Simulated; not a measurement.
HgI, DFT, LDA, PAW with the program's default frozen-core files, scalar-relativistic, run on 1 thread of Intel(R) Xeon(R) 6975P-C (Granite Rapids) on a shared host.

The cell is COD entry 1011078, as deposited and not checked against the literature; nothing was relaxed. It is an old determination, and later ones may differ. The listed cell was then made from it by scaling, straining or moving an atom.

Command: `dft run input.yaml --threads 1 --pin off --max-ram 4096MiB --backend cpu --events-out ev --progress --plain --runs-dir out`

```yaml
crystal:
  lattice:
    - [-2.4108, 2.4108, 5.805]
    - [2.4108, -2.4108, 5.805]
    - [2.4108, 2.4108, -5.805]
  atoms:
    - { symbol: Hg, position: [0.116, 0.116, 0.0] }
    - { symbol: Hg, position: [0.884, 0.884, 0.0] }
    - { symbol: I, position: [0.347, 0.347, 0.0] }
    - { symbol: I, position: [0.653, 0.653, 0.0] }
kpoints:
  mp_grid: { grid: [8, 8, 8] }
scf:
  occupations: { method: fermi_dirac, width: 0.02 }
hamiltonian:
  xc: lda
  pseudopotentials: { kind: paw }
output:
  forces: true
  stress: true
  eigenvalues: true
  efg: { contact_densities: true }
```

(1) How large is the problem that the program sets up?

(2) About how long does it take, and how much memory does it use?

(3) And the same cell and mesh by all-electron PAW (datasets made for this crystal), asked for forces, stress, eigenvalues, efg, on the same hardware?

Answers

(1) 59 irreducible k-points, 2615 plane waves at Γ, 45 bands.

(2) 8.9 s of wall time for 7 SCF iterations, with a peak of 0.59 GiB. Times on shared machines scatter by tens of per cent.

(3) 13 s, peak memory 0.79 GiB.
